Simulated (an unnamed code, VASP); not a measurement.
**Two plane-wave programs on H5NF2**

```
H N F
1.0
     8.40800    0.00000    0.00000
     0.00000    3.67000    0.00000
     0.00000    0.00000    8.16300
H N F
20 4 8
Direct
  0.50000 0.00000 0.00000
  0.00000 0.00000 0.50000
  0.00000 0.00000 0.00000
  0.50000 0.00000 0.50000
  0.78800 0.69300 0.82700
  0.71200 0.69300 0.67300
  0.78800 0.30700 0.17300
  0.71200 0.30700 0.32700
  0.21200 0.30700 0.17300
  0.28800 0.30700 0.32700
  0.21200 0.69300 0.82700
  0.28800 0.69300 0.67300
  0.67300 0.41400 0.78800
  0.82700 0.41400 0.71200
  0.67300 0.58600 0.21200
  0.82700 0.58600 0.28800
  0.32700 0.58600 0.21200
  0.17300 0.58600 0.28800
  0.32700 0.41400 0.78800
  0.17300 0.41400 0.71200
  0.75000 0.55020 0.75000
  0.75000 0.44980 0.25000
  0.25000 0.44980 0.25000
  0.25000 0.55020 0.75000
  0.86470 0.00000 0.00000
  0.63530 0.00000 0.50000
  0.13530 0.00000 0.00000
  0.36470 0.00000 0.50000
  0.00000 0.11280 0.62940
  0.50000 0.11280 0.87060
  0.00000 0.88720 0.37060
  0.50000 0.88720 0.12940
```

Alike in both runs: task electric field gradients; functional PBE; k mesh 3 × 6 × 3; occupations fermi-dirac, width 0.02 eV; no spin polarisation.

|  | VASP | unnamed code |
| --- | --- | --- |
| version | VASP 6.6.1 | unnamed code |
| potentials or method | VASP PAW PBE potentials, release 64 (H, N, F) | plane-wave PAW, scalar-relativistic |
| plane-wave cutoff (eV) | 520 | 420 |
| valence electrons in the cell | 96 | 96 |

|  | VASP | unnamed code | unnamed code less VASP |
| --- | --- | --- | --- |
| gap on the k mesh at the Fermi level (eV) | 6.93 | 6.93 | +0.005 |
| rms of the force components (eV/Å) | 4.330 | 4.214 | -0.1156 |
| Vzz of the field gradient on the site that differs most (V/Å²) | 95.9 | 95.1 | -0.86 |

Atom by atom the forces differ by 0.117 eV/Å (rms over components).

Caveats: an odd mesh through Γ misses points on the zone boundary, where band edges often lie; forces of over 1 eV/Å show positions far from the minimum, so gaps and moduli don't describe the material at rest. Expect the measured gap to be larger: semilocal functionals such as PBE lack the derivative discontinuity.

Time and hardware:

- unnamed code: 27 s of wall time on 1 thread of an Arm Neoverse V2, started by `dft run input.yaml --threads 1 --pin off --max-ram 2560MiB --backend cpu --events-out ev --progress --plain --runs-dir out`.

Each run was timed once on a shared host, so it is rough. A run may also have computed things that aren't shown. The unnamed code was a development build. These times show the scale of the cost.
